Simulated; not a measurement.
A run of the program is set up as follows.

File input:

```
crystal:
  lattice:
    - [0.0, 2.535, 2.535]
    - [2.535, 0.0, 2.535]
    - [2.535, 2.535, 0.0]
  atoms:
    - { symbol: Se, position: [0.75, 0.75, 0.75] }
    - { symbol: Be, position: [0.0, 0.0, 0.0] }
hamiltonian:
  xc: pbe0
  pseudopotentials: { kind: paw }
kpoints:
  mp_grid: { grid: [6, 6, 6] }
  band_path:
    path:
      - [[0.0, 0.0, 0.0], [0.5, 0.0, 0.5], [0.5, 0.25, 0.75], [0.375, 0.375, 0.75], [0.0, 0.0, 0.0], [0.5, 0.5, 0.5], [0.625, 0.25, 0.625], [0.5, 0.25, 0.75], [0.5, 0.5, 0.5], [0.375, 0.375, 0.75]]
      - [[0.625, 0.25, 0.625], [0.5, 0.0, 0.5]]
    npoints: 4
scf:
  occupations: { method: fermi_dirac, width: 0.05 }
  n_extra_bands: 6
output:
  forces: true
  stress: true
  eigenvalues: true
  fatbands: false
  write_density: true
  write_potential: true
  elf: true
  volumetric_format: npy
```

Q: Predict the band gap on the k mesh.

A: 4.05 eV, indirect (least direct gap 6.49 eV).

Q: Estimate the pressure.

A: 4.0 GPa.

Q: Predict the band gap along the path.

A: 4.05 eV, indirect (least direct gap 6.49 eV).

Levels at the corners of the path, in eV from the valence-band top:
```
point  band 7  band 8  band 9  band 10  band 11  band 12
    Γ    0.00    0.00    0.00     6.49     6.78     6.78
    X   -5.92   -3.09   -3.09     4.05     5.79    14.45
    W   -5.13   -4.45   -3.83     7.88     9.21     9.29
    K   -5.42   -4.69   -2.58     5.31     8.72    12.10
    Γ    0.00    0.00    0.00     6.49     6.78     6.78
    L   -6.66   -1.25   -1.25     6.21     7.78     7.78
    U   -5.42   -4.69   -2.58     5.31     8.72    12.10
    W   -5.13   -4.45   -3.83     7.88     9.21     9.29
    L   -6.66   -1.25   -1.25     6.21     7.78     7.78
    K   -5.42   -4.69   -2.58     5.31     8.72    12.10
    U   -5.42   -4.69   -2.58     5.31     8.72    12.10
    X   -5.92   -3.09   -3.09     4.05     5.79    14.45
```

Caveat: the PAW data sets come from PBE, with cores solved anew for the run's functional, which leaves a small shift of forces and pressure; the thresholds are loose for stress.

Cost: a run of the PBE0 band structure behind this (2 atoms in its input) took 73 s of wall time on one NVIDIA H100 GPU, with 2 threads of AMD EPYC 7R13 (Zen 3). The host was shared, so the time is rough. The program was a development build.
